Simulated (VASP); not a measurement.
Write the native input for VASP 6.6.1 that does the following.

```yaml
Task: band structure
Functional: PBE
Potentials_or_basis: VASP PAW PBE potentials, release 64 (Si, O)
Cutoff: 450 eV
k_mesh: 8 × 8 × 6
Occupations: gaussian, width 0.02 eV
Spin: no spin polarisation
Further_INCAR_settings: ALGO = Fast; EDIFF = 1e-06; NBANDS = 34
```

Crystal: SiO2.

```
CELL_PARAMETERS angstrom
5.02117 0.00000 0.00000
-2.51059 4.34846 0.00000
0.00000 0.00000 5.51020
ATOMIC_POSITIONS crystal
Si 0.00000 0.47666 0.33333
Si 0.52334 0.52334 0.00000
Si 0.47666 0.00000 0.66667
O 0.15935 0.74464 0.53826
O 0.58529 0.84065 0.87159
O 0.25536 0.41471 0.20493
O 0.41471 0.25536 0.79507
O 0.84065 0.58529 0.12841
O 0.74464 0.15935 0.46174
```

The cell comes from a database or a generator and needn't be the stable form of this composition.

One way to write it, as run:

POSCAR

```
SiO2                                    
1.0
    5.0211713824      0.0000000000      0.0000000000
   -2.5105856913      4.3484620229      0.0000000000
    0.0000000000     -0.0000000000      5.5101969449
  Si              O             
     3     6
Direct
     0.9999999999995097    0.4766586721426448    0.3333333300000021
     0.5233413278568578    0.5233413278573551    0.0000000000000000
     0.4766586721436324    1.0000000000000000    0.6666666699999979
     0.1593537168116321    0.7446434715190612    0.5382594672040728
     0.5852897547095679    0.8406462831904641    0.8715927972040749
     0.2553565284787929    0.4147102452904819    0.2049261372040777
     0.4147102452925780    0.2553565284809387    0.7950738627959222
     0.8406462831883253    0.5852897547095182    0.1284072027959252
     0.7446434715191109    0.1593537168095360    0.4617405327959274
```

INCAR.step1

```
  PREC = Accurate
  ENCUT = 450
  EDIFF = 1E-6
  ISMEAR = 0
  SIGMA = 0.02
  LREAL = False
  LASPH = True
  NELM = 120
  ALGO = Fast
  ISIF = 2
  LWAVE = False
  LCHARG = True
  GGA = PE
  NBANDS = 34
  KPAR = 4
```

KPOINTS.step1

```
Automatic mesh
0
Gamma
  8 8 6
```

INCAR.step2

```
  PREC = Accurate
  ENCUT = 450
  EDIFF = 1E-6
  ISMEAR = 0
  SIGMA = 0.05
  LREAL = False
  LASPH = True
  NELM = 120
  ALGO = Fast
  ISIF = 2
  LWAVE = False
  LCHARG = False
  GGA = PE
  NBANDS = 34
  KPAR = 4
  ICHARG = 11
```

KPOINTS.step2

```
path GMKGALHA,LM,KH
10
line-mode
reciprocal
 0.0000000000  0.0000000000  0.0000000000  G
 0.5000000000  0.0000000000  0.0000000000  M

 0.5000000000  0.0000000000  0.0000000000  M
 0.3333333333  0.3333333333  0.0000000000  K

 0.3333333333  0.3333333333  0.0000000000  K
 0.0000000000  0.0000000000  0.0000000000  G

 0.0000000000  0.0000000000  0.0000000000  G
 0.0000000000  0.0000000000  0.5000000000  A

 0.0000000000  0.0000000000  0.5000000000  A
 0.5000000000  0.0000000000  0.5000000000  L

 0.5000000000  0.0000000000  0.5000000000  L
 0.3333333333  0.3333333333  0.5000000000  H

 0.3333333333  0.3333333333  0.5000000000  H
 0.0000000000  0.0000000000  0.5000000000  A

 0.5000000000  0.0000000000  0.5000000000  L
 0.5000000000  0.0000000000  0.0000000000  M

 0.3333333333  0.3333333333  0.0000000000  K
 0.3333333333  0.3333333333  0.5000000000  H
```

Potentials or basis: VASP PAW PBE potentials, release 64 (Si, O).

Command:

```bash
$ cat potpaw_PBE.64/Si/POTCAR potpaw_PBE.64/O/POTCAR > POTCAR
$ cp INCAR.step1 INCAR
$ cp KPOINTS.step1 KPOINTS
$ mpirun -np 4 vasp_std > vasp.out
$ cp INCAR.step2 INCAR
$ cp KPOINTS.step2 KPOINTS
$ mpirun -np 4 vasp_std > vasp.out
```

Results of the run:

```
Band gap on the k mesh  : 5.69 eV, indirect (least direct gap 6.02 eV)
Band gap along the path : 5.69 eV, indirect (least direct gap 5.99 eV)
```

Caveat: the log is that of the step along the path at fixed density, whose energy, stress, charges and moments have no meaning.

Wall time 56 s on 4 MPI ranks on Intel(R) Xeon(R) Platinum 8559C (Emerald Rapids) (shared host), peak memory 0.32 GiB a rank.
